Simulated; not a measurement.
# Relaxing Mo$_{2}$N

Computed with DFT r2SCAN, scalar-relativistic, plane waves, PAW. Run with 500 eV cutoff, 18×18×18 k-mesh, Gaussian smearing of 0.10 eV, no spin polarisation.

What was changed: relaxed at 4 GPa.

A cell with an odd number of electrons and no spin polarisation is a metal by construction and may be lower with spin.

Command:

```bash
dft run input.yaml --threads 1 --pin off --max-ram 2560MiB --backend cpu --events-out ev --progress --plain --runs-dir out
```

Input:

```yaml
crystal:
  lattice:
    - [1.4344299439, 0.8281685143, 4.9712765977]
    - [-1.4344299439, 0.8281685143, 4.9712765977]
    - [0.0, -1.6563370285, 4.9712765977]
  atoms:
    - { symbol: Mo, position: [0.2428101276, 0.2428101276, 0.2428101276] }
    - { symbol: Mo, position: [0.7571898724, 0.7571898724, 0.7571898724] }
    - { symbol: "N", position: [0.0, 0.0, 0.0] }
basis:
  ecutwfc: 500
kpoints:
  mp_grid: { grid: [18, 18, 18] }
hamiltonian:
  xc: r2scan
scf:
  occupations: { method: gaussian, width: 0.1 }
output:
  forces: true
  stress: true
  eigenvalues: true
relax:
  adjacent_minimum: "off"
  f_tol: 0.008
  max_steps: 50
  cell: { stress_tol: 0.08, p_target: 4.0 }
```

F is the free energy. Steps run on the plane waves of an earlier cell, but the last one, and at times one on the way, on a freshly chosen basis, so a repeated geometry can differ a little in energy. The relaxation lowers the enthalpy F + PV at the target pressure, so F itself can rise.

Steps:

```json
{"step": "1", "F − F(1) (eV)": "0.0000", "largest force component (eV/Å)": "0.047", "V (Å³/atom)": "11.811", "P (GPa)": "4.07"}
{"step": "2", "F − F(1) (eV)": "0.0012", "largest force component (eV/Å)": "0.058", "V (Å³/atom)": "11.796", "P (GPa)": "4.40"}
{"step": "3", "F − F(1) (eV)": "-0.0002", "largest force component (eV/Å)": "0.001", "V (Å³/atom)": "11.812", "P (GPa)": "3.98"}
{"step": "4", "F − F(1) (eV)": "-0.0002", "largest force component (eV/Å)": "0.001", "V (Å³/atom)": "11.812", "P (GPa)": "3.98"}
```

Relaxed structure:

```xyz
3
Lattice="1.4345 0.8282 4.9716 -1.4345 0.8282 4.9716 0.0000 -1.6564 4.9716" Properties=species:S:1:pos:R:3 pbc="T T T"
Mo    0.0000    0.0000    3.6202
Mo    0.0000    0.0000   11.2946
N     0.0000    0.0000    0.0000
```

The structure is trigonal, space group R-3m (No. 166). Conventional cell: a = 2.869 Å, b = 2.869 Å, c = 14.915 Å, α = 90.00°, β = 90.00°, γ = 120.00°. Mo (site symmetry 3m) has 3 N at 2.14 Å as nearest neighbours. N (site symmetry -3m) is surrounded by 6 Mo at 2.14 Å.

The run converged. The run took 2.7 min on 1 thread of Intel(R) Xeon(R) Platinum 8488C (Sapphire Rapids) (shared host), peak memory 0.87 GiB.